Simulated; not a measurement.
## BeS

```
Be S
1.0
     0.00000    2.43515    2.43515
     2.43515    0.00000    2.43515
     2.43515    2.43515    0.00000
Be S
1 1
Direct
  0.00000 0.00000 0.00000
  0.25000 0.25000 0.25000
```

Atom numbers follow the list: Be1, S2.

Structure from Materials Project entry mp-422 (possibly hypothetical), not relaxed further.

Methods: DFT, r2SCAN, all-electron LAPW, scalar-relativistic; DFT, r2SCAN, PAW with the program's default frozen-core files, scalar-relativistic.

For LAPW: a Γ-centred 8×8×8 k mesh, Fermi–Dirac smearing of 0.03 eV, basis error target 0.5 meV/atom, no spin polarisation. PAW takes a cutoff of 500 eV at this cell (files made with PBE, cores remade for this functional). The runs share mesh, smearing and spin set-up. Values come from LAPW unless marked.

```json
{"Volume per atom": "14.44 Å³", "Pressure at this cell": "-0.06 GPa"}
```

**Question.** Predict this quantity. Band gap.

**Answer.** 3.59 eV, indirect from Γ to X (-0.5, -0.5, 0).

**Question.** Give the computed value. Löwdin charges (with 0.30 e of the cell spilling out of the atomic basis, so their sizes and signs hang on that basis).

**Answer.** Be1 1.40, S2 -1.11 e.

**Question.** Give the computed value. Smallest direct gap on the path.

**Answer.** 6.24 eV.

**Question.** Give the computed value. Bader charges (from the PAW run).

**Answer.** Be1 +1.67, S2 -1.67 e.

Of two timed runs behind this (inputs of 2 atoms), the shorter needed 9.3 s of wall time and the longer 24 s, on one thread (processor not recorded). The program was a development build.
